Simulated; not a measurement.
The system is MnSe.

```
Se Mn
1.0
     0.00000    2.73429    2.73429
     2.73429    0.00000    2.73429
     2.73429    2.73429    0.00000
Se Mn
1 1
Direct
  0.50000 0.50000 0.50000
  0.00000 0.00000 0.00000
```

The cell is a database's computed one.

| Item | Value |
| --- | --- |
| Program | unnamed code |
| Task | relaxation of cell and atoms |
| Functional | RPBE |
| Dispersion | D4 |
| Potentials or basis | built-in PAW |
| Cutoff | 420 eV (not typed: the program's choice for these potentials) |
| k mesh | 8 × 8 × 8 |
| Occupations | fermi-dirac, width 0.05 eV |
| Spin | collinear spin, ferromagnetic start |
| Starting moments | [0.0, 4.0] μB |

At the start: volume 20.44 Å³/atom.

**Question.** Where does the relaxation end?

**Answer.** It ends after 5 steps and the volume is 18.40 Å³/atom (-10.0 %); space group Fm-3m (No. 225, to 0.05 Å); moment 4.61 μB per cell.

The path:
```csv
step,energy change (eV),largest force (eV/Å),volume (Å³)
1,0.0000,0.0000,40.89
2,-0.0861,0.0000,36.24
3,-0.0876,0.0000,36.84
4,-0.0877,0.0000,36.80
5,-0.0862,0.0000,36.80
```

Final structure:
```xyz
2
Lattice="0.0000 2.6400 2.6400 2.6400 0.0000 2.6400 2.6400 2.6400 0.0000" Properties=species:S:1:pos:R:3 pbc="T T T"
Se    2.6400    2.6400    2.6400
Mn    0.0000    0.0000    0.0000
```

Caveat: the plane-wave basis is chosen anew once the cell has moved, so the energies of steps on either side of that aren't comparable; a cell with one magnetic atom can't hold antiferromagnetic order, which such compounds often take; the PAW data sets come from PBE, with cores solved anew for the run's functional, which leaves a small shift of forces and pressure.

Timing: the RPBE+D4 cell relaxation behind this (2 atoms in its input) took 15 s of wall time on 2 threads of Arm Neoverse N1, with a peak memory of 0.36 GiB. Launch command: `dft run input.yaml --threads 2 --pin off --max-ram 5632MiB --backend cpu --events-out ev --progress --plain --runs-dir out`. The host was shared, so the time is rough. The program was a development build.
